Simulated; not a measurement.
# Sr₂ZnWO₆, settings compared

Input:

```yaml
crystal:
  lattice:
    - [0.0, 4.031533, 4.031533]
    - [4.031533, 0.0, 4.031533]
    - [4.031533, 4.031533, 0.0]
  atoms:
    - { symbol: Zn, position: [0.5, 0.5, 0.5] }
    - { symbol: W, position: [0.0, 0.0, 0.0] }
    - { symbol: O, position: [0.725, 0.275, 0.275] }
    - { symbol: O, position: [0.275, 0.725, 0.275] }
    - { symbol: O, position: [0.275, 0.725, 0.725] }
    - { symbol: O, position: [0.725, 0.275, 0.725] }
    - { symbol: O, position: [0.275, 0.275, 0.725] }
    - { symbol: O, position: [0.725, 0.725, 0.275] }
    - { symbol: Sr, position: [0.25, 0.25, 0.25] }
    - { symbol: Sr, position: [0.75, 0.75, 0.75] }
  symmetry: { tolerance: 0.0003 }
kpoints:
  mp_grid: { grid: [4, 4, 4], shift: [0, 0, 0] }
magnetization:
  spin_polarized: false
scf:
  occupations: { method: methfessel_paxton, width: 0.1827 }
hamiltonian:
  pseudopotentials: { kind: paw }
  xc: pbesol
basis:
  ecutwfc: 420
output:
  forces: true
  stress: true
  eigenvalues: true
```

Launch command:

```bash
dft run input.yaml --threads 1 --pin off --max-ram 2560MiB --backend cpu --events-out ev --progress --plain --runs-dir out
```

Origin of the cell: a database entry, scaled a little.

Output of this run (shortened):

```
Pseudopotentials: kind: paw
Pseudopotential: Zn, paw, valence charge 12, recommended cutoff 420 eV (normal), Zn.paw
Pseudopotential: W, paw, valence charge 14, recommended cutoff 420 eV (normal), W.paw
Pseudopotential: O, paw, valence charge 6, recommended cutoff 420 eV (normal), O.paw
Pseudopotential: Sr, paw, valence charge 10, recommended cutoff 420 eV (normal), Sr.paw
Functional definition: PBEsol
  exchange = pbesol_x
  correlation = pbesol_c
Crystal: 10 atoms, lattice volume = 131.051 Å³
Basis set: ecut = 420 eV, 2637 PW (Γ), exchange–correlation on 80×80×80 points (8 copies of the dense FFT grid, shifted against one another)
Bands: 51, of which v1, the nominal top of the filled ones, is band 41 counted from 1 (40 counted from 0)
Symmetry: 48 space group operations
Space group: Fm-3m (ITA 225), of the structure as read, at distance tolerance 1.5e-3 Å
k-points: 8 of 64
[… 12 lines left out …]
Initial density: superposition of atomic densities (neutral atoms: chi_scale 0, normalization atom), corrected by the library's trained network
Functional: x = pbesol(κ = 0.804, μ = 0.123457), c = pbesol(β = 0.046)
SCF iter   1: F=—  HF=-23889.005026 eV  Δρ=1.64e-2  dr2=3.32e-1
SCF iter   2: F=—  HF=-23888.949015 eV  S|Δr|=    0.00e0  Δρ=5.77e-3  dr2=5.60e-2
SCF iter   3: F=—  HF=-23888.940790 eV  S|Δr|=    0.00e0  Δρ=1.29e-3  dr2=1.99e-3
SCF iter   4: F=—  HF=-23888.940612 eV  S|Δr|=    0.00e0  Δρ=7.42e-4  dr2=6.60e-4
SCF iter   5: F=—  HF=-23888.940525 eV  S|Δr|=    0.00e0  Δρ=1.25e-4  dr2=1.51e-5
SCF iter   6: F=—  HF=-23888.940543 eV  S|Δr|=    0.00e0  Δρ=3.44e-5  dr2=1.30e-6
SCF iter   7: F=-23888.940543 eV  HF=-23888.940543 eV  S|Δr|=    0.00e0  Δρ=6.11e-6  dr2=5.63e-8
SCF 1 converged in 7 iterations: F = -23888.940543 eV  dr2 = 5.63e-8
SCF converged after 7 iterations
Stability not checked: this state was not tested for a lower state beside it, because cold or Methfessel-Paxton smearing, or corrected tetrahedra, fill the levels in a way that the test cannot read (fill_not_monotonic; […]
Free energy (F): -23888.940543 eV
Harris-Foulkes:  -23888.940543 eV  (|F-HF|=1.13e-8)
Internal energy: -23888.959121 eV  (E = F + TS)
E sigma→0 (E₀):  -23888.945188 eV
Entropy (-TS):   0.018578 eV (1.858 meV/atom)
Fermi energy:    10.272020 eV
--- Per-component energies (eV) ---
  E_band       = -279.888645
  E_kinetic    = 2099.314994
  E_local      = -5983.283924  (includes V_loc(G=0)·N_el)
  E_nonlocal   = 1317.400374
  E_hartree    = 2135.926043
  E_xc         = -1177.626081
  E_vxc        = -1170.447017  (∫ρ·V_xc dr)
  E_paw        = -16425.572528  (= ΣΔE_a)
  E_vpaw       = -814.748876  (= ΣTr[D̂ρ^β])
  E_aug_tail   = 0.013696  (compensation charges beyond the density's cutoff)
  E_ewald      = -5856.631264
  E_core_change = 1.499569  (= ΣΔE_core)
  E_smearing   = 0.018578  (= −TS)
  Σ components = -23888.940543   (vs F -23888.940543, Δ=0.00e0)
--- Forces (eV/Å), atoms counted from 1 ---
[… 5 lines left out …]
  atom   6  O     -0.000000     8.255746    -0.000000
  atom   7  O     -0.000000     0.000000    -8.255746
  atom   8  O     -0.000000    -0.000000     8.255746
  atom   9  Sr    -0.000000    -0.000000     0.000000
  atom  10  Sr    -0.000000    -0.000000    -0.000000
  max |Σ_I F_I| component: 2.89e-17 eV/Å
--- Stress (GPa, compression-positive) ---
       -8.210329       0.000000       0.000000
       -0.000000      -8.210329      -0.000000
       -0.000000      -0.000000      -8.210329
  P = ⅓ Tr σ = -8.2103 GPa (-82.103 kbar)
```

The same input was run again with these changes:

1. `scf.mixing.preconditioner` default → resta
2. `scf.mixing.algorithm` default → anderson; `scf.mixing.beta` default → 0.7; `basis.ecutwfc` 420 → "700 eV"
3. `total_charge` default → -1; `scf.lower_state_search` default → light; `scf.convergence.dr2_threshold` default → 1.0e-06
4. `kpoints.mp_grid.kspacing` default → 0.3; `scf.max_iter` default → 75

| run | end | SCF iterations | P (GPa) | max force component (eV/Å) | moment (μB) | ΔE(σ→0) (meV/atom) |
| --- | --- | --- | --- | --- | --- | --- |
| base | converged | 7 | -8.21 | 8.256 | – | 0 |
| 1 | converged | 10 | -8.21 | 8.256 | – | 0.00 |
| 2 | converged | 11 | -8.22 | 8.258 | – | -4.69 |
| 3 | converged | 10 | – | 7.702 | – | – |
| 4 | input refused | 0 | – | – | – | – |

Energies are compared only where functional, datasets, charge and starting cell are the same.

Caveats of the base run: no moments, though an odd count or open d shells may carry them; no spin-orbit coupling, though heavy elements are present; the database entry stands far from equilibrium and may be faulty; the k mesh is coarse if the cell is a metal; wide smearing.

Run 3: charged cell with a uniform background, whose pressure depends on convention; the SCF threshold is loose for forces.

The base run ran for 5 s on 1 thread of Arm Neoverse V1, on a shared host, peak memory 0.41 GiB, from the program's own first density.
